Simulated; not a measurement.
The cell is the one relaxed in the Materials Project (mp-7761), not relaxed further here; entries there can be hypothetical. The listed cell was then made from it by scaling, straining or moving an atom.

An input for Sb: DFT, r2SCAN, all-electron LAPW, scalar-relativistic.

Command: `dft run input.yaml --threads 1 --pin off --max-ram 2048MiB --backend cpu --events-out ev --progress --plain --runs-dir out` The run took 18 s on 1 thread of Arm Neoverse V1, with other jobs on the host, peak memory 0.38 GiB.

```yaml
crystal:
  lattice:
    - [-1.8556145891, 1.8556145891, 1.8556145891]
    - [1.8556145891, -1.8556145891, 1.8556145891]
    - [1.8556145891, 1.8556145891, -1.8556145891]
  atoms:
    - { symbol: Sb, position: [0.0, 0.0, 0.0] }
kpoints:
  mp_grid: { grid: [12, 12, 12] }
scf:
  occupations: { method: fermi_dirac, width: 0.08 }
hamiltonian:
  xc: r2scan
  pseudopotentials: { kind: all_electron, lapw: { basis_error: 0.00025 } }
output:
  forces: true
  stress: true
  eigenvalues: true
```

The results part of the log:

```
SCF 2 converged in 2 iterations: F = -176392.080581 eV  dr2 = 1.79e-8
the run goes on from the SCF that solved its state again
SCF converged after 10 iterations
Free energy (F): -176392.080581 eV
Harris-Foulkes:  -176392.080579 eV  (|F-HF|=1.90e-6)
Internal energy: -176392.069340 eV  (E = F + TS)
E sigma→0 (E₀):  -176392.074960 eV
Entropy (-TS):   -0.011241 eV (-11.241 meV/atom)
Fermi energy:    15.541516 eV
--- Per-component energies (eV) ---
  E_band       = -870.095784
  E_kinetic    = 185884.019314
  E_xc         = -4669.123157
  E_electrostatic = -357606.965496  (all electrons and nuclei)
  E_smearing   = -0.011241  (= −TS)
  E_closure    = 0.000000  (closes the sum)
  Σ components = -176392.080581   (vs F -176392.080581, Δ=0.00e0)
  Basis errors (estimates in eV, not in F): energy 2.3e-4 per atom: plane waves 2.2e-4 (1.5e-4 summed), levels above the bands 1.7e-65, relativity 1.4e-7, radial functions 1.1e-5, core shells 2.1e-10; eigenvalues (radial functions only) 7.1e-5; not estimated: angular momenta, meshes, grids; target (lapw.basis_error) 2.5e-4; muffin-tin radii Sb 1.607 Å
--- Forces (eV/Å), atoms counted from 1 ---
  atom   1  Sb    -0.00000000     0.00000000     0.00000000
  max |Σ_I F_I| component: 5.01e-31 eV/Å
--- Stress (GPa, compression-positive) ---
        3.884066       0.000000       0.000000
        0.000000       3.884066      -0.000000
        0.000000      -0.000000       3.884066
  P = ⅓ Tr σ = 3.8841 GPa (38.841 kbar)
--- Band table (eV; the first three rows and the last of 72) ---
  k-point 0: bands = ["-132.7973", "-84.6710", "-84.6710", "-84.6710", "-14.6493", "-14.6493", "-14.6493", "-14.5564", "-14.5564", "1.6273", "21.7407", "21.7407", "21.7407", "27.4799", "27.4799", "27.4799"]
  k-point 1: bands = ["-132.7973", "-84.6711", "-84.6710", "-84.6710", "-14.6511", "-14.6458", "-14.6391", "-14.5586", "-14.5569", "1.7889", "20.5219", "21.1800", "21.6005", "26.2186", "26.2897", "27.6861"]
  k-point 2: bands = ["-132.7973", "-84.6716", "-84.6712", "-84.6709", "-14.6562", "-14.6369", "-14.6110", "-14.5640", "-14.5583", "2.2725", "17.9892", "20.0549", "21.2089", "24.9561", "25.1191", "27.5064"]
  k-point 71: bands = ["-132.7970", "-84.6732", "-84.6732", "-84.6732", "-14.6535", "-14.6535", "-14.5085", "-14.5085", "-14.5085", "10.1882", "13.1906", "13.1906", "13.1906", "18.7802", "18.7802", "33.7586"]
```
